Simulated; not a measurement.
H2O on the (111) surface of CaF2, space group Fm-3m (No. 225) (top face towards +c; held atoms: 1, 2, 3, 4, 5, 6, 7, 8, 9, 10, 11, 12, 13, 14, 15, 16), one molecule per 52.6 Å². Starting structure (heteroatom down, lowest atom O over a bridge F-F site; the molecule's atoms stand last):

```
CELL_PARAMETERS angstrom
7.79293 0.00000 0.00000
-3.89647 6.74888 0.00000
0.00000 0.00000 26.55983
ATOMIC_POSITIONS crystal
F 0.50000 0.50000 0.30121
F 0.50000 0.00000 0.30121
F 0.00000 0.50000 0.30121
F 0.00000 0.00000 0.30121
Ca 0.33333 0.16667 0.33115
Ca 0.33333 0.66667 0.33115
Ca 0.83333 0.16667 0.33115
Ca 0.83333 0.66667 0.33115
F 0.66667 0.33333 0.36110
F 0.66667 0.83333 0.36110
F 0.16667 0.33333 0.36110
F 0.16667 0.83333 0.36110
F 0.83333 0.66667 0.42099
F 0.83333 0.16667 0.42099
F 0.33333 0.66667 0.42099
F 0.33333 0.16667 0.42099
Ca 0.66667 0.33333 0.45086
Ca 0.66667 0.83333 0.45086
Ca 0.16667 0.33333 0.45086
Ca 0.16667 0.83333 0.45086
F 0.00000 0.50000 0.48103
F 0.00000 0.00000 0.48103
F 0.50000 0.50000 0.48103
F 0.50000 0.00000 0.48103
F 0.16667 0.83333 0.54020
F 0.16667 0.33333 0.54020
F 0.66667 0.83333 0.54020
F 0.66667 0.33333 0.54020
Ca 0.00000 0.50000 0.57029
Ca 0.00000 0.00000 0.57029
Ca 0.50000 0.50000 0.57029
Ca 0.50000 0.00000 0.57029
F 0.33333 0.66667 0.60091
F 0.33333 0.16667 0.60091
F 0.83333 0.66667 0.60091
F 0.83333 0.16667 0.60091
O 0.08333 0.16667 0.68449
H 0.18375 0.16652 0.70732
H 0.98292 0.16681 0.70732
```

These are results of DFT PBE, scalar-relativistic, plane waves, PAW, not measurements. Settings: cutoff 420 eV, Γ-centred mesh 2×2×1 on the computed 39-atom cell, Gaussian smearing of 0.05 eV; no spin polarisation. A dipole correction removes the field between periodic images along c.

E_ads is per molecule, from the clean relaxed slab and the free relaxed molecule; negative means bound; no zero-point or thermal terms, forces under 0.04 eV/Å, and the free molecule is spin-polarised where open-shell. Heights count from the highest slab atom.

Problem. What does it relax to?

Solution. E_ads = -0.45 eV; the molecule stays whole. Final structure after 14 steps:

```yaml
crystal:
  lattice:
    - [7.79293, 0.00000, 0.00000]
    - [-3.89647, 6.74888, 0.00000]
    - [0.00000, 0.00000, 26.55983]
  atoms:
    - { symbol: F, position: [0.50000, 0.50000, 0.30121] }
    - { symbol: F, position: [0.50000, 0.00000, 0.30121] }
    - { symbol: F, position: [0.00000, 0.50000, 0.30121] }
    - { symbol: F, position: [0.00000, 0.00000, 0.30121] }
    - { symbol: Ca, position: [0.33333, 0.16667, 0.33115] }
    - { symbol: Ca, position: [0.33333, 0.66667, 0.33115] }
    - { symbol: Ca, position: [0.83333, 0.16667, 0.33115] }
    - { symbol: Ca, position: [0.83333, 0.66667, 0.33115] }
    - { symbol: F, position: [0.66667, 0.33333, 0.36110] }
    - { symbol: F, position: [0.66667, 0.83333, 0.36110] }
    - { symbol: F, position: [0.16667, 0.33333, 0.36110] }
    - { symbol: F, position: [0.16667, 0.83333, 0.36110] }
    - { symbol: F, position: [0.83333, 0.66667, 0.42099] }
    - { symbol: F, position: [0.83333, 0.16667, 0.42099] }
    - { symbol: F, position: [0.33333, 0.66667, 0.42099] }
    - { symbol: F, position: [0.33333, 0.16667, 0.42099] }
    - { symbol: Ca, position: [0.66649, 0.33297, 0.45036] }
    - { symbol: Ca, position: [0.66708, 0.83417, 0.45089] }
    - { symbol: Ca, position: [0.16580, 0.33159, 0.45123] }
    - { symbol: Ca, position: [0.16710, 0.83418, 0.45090] }
    - { symbol: F, position: [0.00349, 0.50208, 0.48133] }
    - { symbol: F, position: [0.99871, 0.99744, 0.48068] }
    - { symbol: F, position: [0.49859, 0.50206, 0.48132] }
    - { symbol: F, position: [0.49879, 0.99760, 0.48061] }
    - { symbol: F, position: [0.17061, 0.84029, 0.54118] }
    - { symbol: F, position: [0.16206, 0.32405, 0.54152] }
    - { symbol: F, position: [0.66962, 0.84023, 0.54117] }
    - { symbol: F, position: [0.66475, 0.32948, 0.53765] }
    - { symbol: Ca, position: [0.99925, 0.50054, 0.56941] }
    - { symbol: Ca, position: [0.99524, 0.99062, 0.57210] }
    - { symbol: Ca, position: [0.50131, 0.50055, 0.56940] }
    - { symbol: Ca, position: [0.50186, 0.00368, 0.57034] }
    - { symbol: F, position: [0.33200, 0.66398, 0.60013] }
    - { symbol: F, position: [0.35548, 0.18105, 0.60450] }
    - { symbol: F, position: [0.82722, 0.65447, 0.59768] }
    - { symbol: F, position: [0.82562, 0.18094, 0.60445] }
    - { symbol: O, position: [0.02617, 0.05200, 0.66393] }
    - { symbol: H, position: [0.16994, 0.13801, 0.66238] }
    - { symbol: H, position: [0.96848, 0.13808, 0.66246] }
```

Each end is the local minimum that its start leads to. This functional has no dispersion correction, so weak binding is underestimated.

Wall times, where recorded: PBE cell relaxation (3 atoms), 2.6 s on 4 threads; PBE single point (3 runs, 3 to 39 atoms), 1.9 to 31 s each on 4 threads; PBE relaxation (4 runs, 3 to 39 atoms), 30 s to 13 min each on 1 to 4 threads. They ran on Arm Neoverse V1 (where recorded). Launch command of the longest: `dft run input.yaml --threads 4 --pin off --max-ram 10240MiB --backend cpu --events-out ev --progress --plain --runs-dir out`. The times give a sense of scale, and aren't a controlled comparison. Some hosts were shared, and the program was a development build.
